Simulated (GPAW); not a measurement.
A run of GPAW 26.7.0:

Contents of run.py:

```python
from ase.dft.bandgap import bandgap
from ase.io import read, write
from ase.units import GPa
from gpaw import GPAW, PW

atoms = read('POSCAR')

calc = GPAW(mode=PW(600),
            xc='LDA',
            kpts={'size': (7, 7, 7), 'gamma': True},
            occupations={'name': 'methfessel-paxton', 'order': 0, 'width': 0.02},
            nbands=16,
            convergence={'density': 1e-05, 'energy': 1e-05},
            maxiter=150,
            txt='gpaw.txt')
atoms.calc = calc
energy = atoms.get_potential_energy()
forces = atoms.get_forces()
stress = atoms.get_stress()
calc.write('gs.gpw')
write('result.traj', atoms)
print(f'Energy: {energy:.6f} eV')
print('Forces (eV/A):')
print(forces.round(4))
print('Stress (GPa):', (stress / GPa).round(3))
print('Fermi level:', round(calc.get_fermi_level(), 4), 'eV')
print(f'Gap: {bandgap(calc)[0]:.4f} eV, direct: {bandgap(calc, direct=True)[0]:.4f} eV')
```

The input POSCAR:

```
RbCl
1.0
    3.9359705100      0.0000000000      0.0000000000
    0.0000000000      3.9359705100      0.0000000000
    0.0000000000      0.0000000000      3.9359705100
Rb Cl
1 1
Direct
    0.0000000000      0.0000000000      0.0000000000
    0.5000000000      0.5000000000      0.5000000000
```

Potentials or basis: the program's PAW data sets (release 1.2.1) made for this functional, pw.

Command:

```console
$ OMP_NUM_THREADS=1 python run.py
```

Hardware: 1 thread of Arm Neoverse V1 (shared host).

**Question.** Estimate the wall time of this run.

**Answer.** Wall time 11 s on 1 thread of Arm Neoverse V1 (shared host), peak memory 0.15 GiB. Counts: scf iterations 9, plane waves 2048, bands 16, k points 20.
